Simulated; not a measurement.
**BeCo: strain energy, fitted**

BeCo, Pm-3m, a = 2.593 Å. The structure is a COD entry; whether it is the stable form wasn't checked. The program: PBE, PAW, 420 eV, Γ-centred 16×16×16 mesh on 2 atoms, Gaussian smearing 0.10 eV; collinear spin, largest moment 0.4 μB. Series: uniaxial strain along a, with b, c and atoms relaxed; x is the strain in per cent. y is the free energy over the unstrained cell, V0 = 8.715 Å³/atom.

| x (%) | y (meV/atom) |
| --- | --- |
| -3.0 | 6.08 |
| -2.0 | 2.63 |
| -1.0 | 0.64 |
| 0.0 | 0.00 |
| 1.0 | 0.59 |
| 2.0 | 2.33 |
| 3.0 | ? |

Q: Fit y = c2 x² + c3 x³ to the other rows, turn c2 into a modulus, and predict the missing energy.

A: Least squares on the rows shown. y = 0.6195 x² − 0.01870 x³. In eV per unit strain² c2 is 6.195; this is Young's modulus along the axis (E = ½ Y V0 ε²): 2 × 6.195 × 160.2 / (8.715) = 228 GPa. At x = 3.0 the fit asked for gives 5.07 meV/atom. The run gave 5.10 meV/atom, so the fit is 0.03 meV/atom too low, a small miss on the scale of the series.

Wall time of the runs with 2 atoms in the input, where recorded: PBE single point, 10 s; PBE cell relaxation (6 runs), 78 to 85 s each. They ran on one thread (processor not recorded). The times give a sense of scale, and aren't a controlled comparison. The program was a development build.
